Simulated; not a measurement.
# Notes on LuMn6Ge6

```
CELL_PARAMETERS angstrom
5.18444 0.00000 0.00000
-2.59222 4.48986 0.00000
0.00000 0.00000 8.09331
ATOMIC_POSITIONS crystal
Lu 0.00000 0.00000 0.00000
Mn 0.50000 0.00000 0.24860
Mn 0.50000 0.50000 0.24860
Mn 0.00000 0.50000 0.24860
Mn 0.00000 0.50000 0.75140
Mn 0.50000 0.50000 0.75140
Mn 0.50000 0.00000 0.75140
Ge 0.33330 0.66670 0.50000
Ge 0.66660 0.33330 0.50000
Ge 0.33330 0.66670 0.00000
Ge 0.66660 0.33330 0.00000
Ge 0.00000 0.00000 0.34040
Ge 0.00000 0.00000 0.65960
```

Single point with r2SCAN, no spin polarisation. Cutoff 500 eV, PAW datasets, 8×8×4 Γ-centred k mesh, fermi-dirac filling (width 0.0599 eV).

**Question.** Which element gives electrons and which takes them?

**Answer.** Bader charges in e: Lu +1.63, Mn +0.17, Ge -0.68 to -0.21. In the mean Lu gives up most and Ge takes most.

**Question.** What is the formation energy?

**Answer.** 0.05 eV an atom against the elements' usual phases (free molecules for gases, crystals otherwise, with no correction for O₂ or N₂), too near zero to call. Relaxing would lower it.

**Question.** Is there a gap?

**Answer.** It is a metal, with about 22 states/eV a cell as the mean within 0.25 eV of the Fermi level, mostly Mn d (92 %).

**Question.** What does the stress say?

**Answer.** The pressure is -11.7 GPa (compression positive), so with the atoms held at these fractions the cell would first shrink. The principal stresses -13.4, -13.4, -8.5 GPa differ, so its shape would change too.

**Question.** Where is the largest force?

**Answer.** The largest is on Ge12 (and as large on other atoms): 0.62 eV/Å, components (0.00, 0.00, 0.62). It makes 0° with the line to a nearest neighbour, Ge13 at 2.58 Å, pointing towards it.

**Question.** What do density and ELF say about some of the short contacts?

**Answer.** Mn–Ge at 2.51 Å: least valence density 0.36 e/Å³ and ELF 0.31 there. Ge–Ge at 2.58 Å: least valence density 0.44 e/Å³ and ELF 0.82 there. Mn–Mn at 2.59 Å: least valence density 0.32 e/Å³ and ELF 0.33 there. Both are smooth PAW fields, read partly inside the augmentation spheres.

Origin: a database entry at a rescaled volume. Caveats: no spin polarisation, so a magnetic state may lie lower; atoms or cell far from equilibrium.

The run behind this (13 atoms in its input) needed 4.8 min of wall time on one thread (processor not recorded). The program was a development build.
